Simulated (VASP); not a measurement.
Crystal: TlF.

```
Tl F
1.0
    -1.88550    1.88550    3.05750
     1.88550   -1.88550    3.05750
     1.88550    1.88550   -3.05750
Tl F
1 1
Direct
  0.00000 0.00000 0.00000
  0.50000 0.50000 0.00000
```

* Program: VASP 6.6.1
* Task: relaxation of cell and atoms
* Functional: PBEsol
* Potentials or basis: VASP PAW PBE potentials, release 64 (Tl_d, F)
* Cutoff: 600 eV
* k mesh: 10 × 10 × 10
* Occupations: gaussian, width 0.02 eV
* Spin: no spin polarisation

At the start: pressure 0.2 GPa; volume 21.74 Å³/atom.

**Question.** Where does the relaxation end?

**Answer.** Over 8 steps the energy falls by 28.5 meV/atom and the volume is 21.00 Å³/atom (-3.4 %); space group Fm-3m (No. 225, to 0.05 Å).

The path:
| step | energy change (eV) | largest force (eV/Å) | pressure (GPa) | volume (Å³) |
| --- | --- | --- | --- | --- |
| 1 | 0.0000 | 0.0000 | 0.20 | 43.48 |
| 2 | -0.0175 | 0.0000 | -0.43 | 43.64 |
| 3 | -0.0448 | 0.0000 | -1.53 | 43.98 |
| 4 | -0.0569 | 0.0000 | -0.20 | 42.24 |
| 5 | -0.0570 | 0.0000 | -0.08 | 42.11 |
| 6 | -0.0570 | 0.0000 | -0.03 | 42.07 |
| 7 | -0.0571 | 0.0000 | 0.00 | 42.04 |
| 8 | -0.0571 | 0.0000 | 0.02 | 42.00 |

Final structure:
```xyz
2
Lattice="-1.9505 1.9505 2.7596 1.9505 -1.9505 2.7596 1.9505 1.9505 -2.7596" Properties=species:S:1:pos:R:3 pbc="T T T"
Tl    0.0000    0.0000    0.0000
F     0.0000    0.0000    2.7596
```

Caveat: the PAW data sets were made with another functional, which shifts forces and pressure a little.

Run time: the PBEsol cell relaxation behind this (2 atoms in its input) took 2 min of wall time on one MPI rank of Intel Xeon Platinum 8488C (Sapphire Rapids). Command: `mpirun -np 1 vasp_std > vasp.out`. The host was shared with other jobs, which can slow a run.
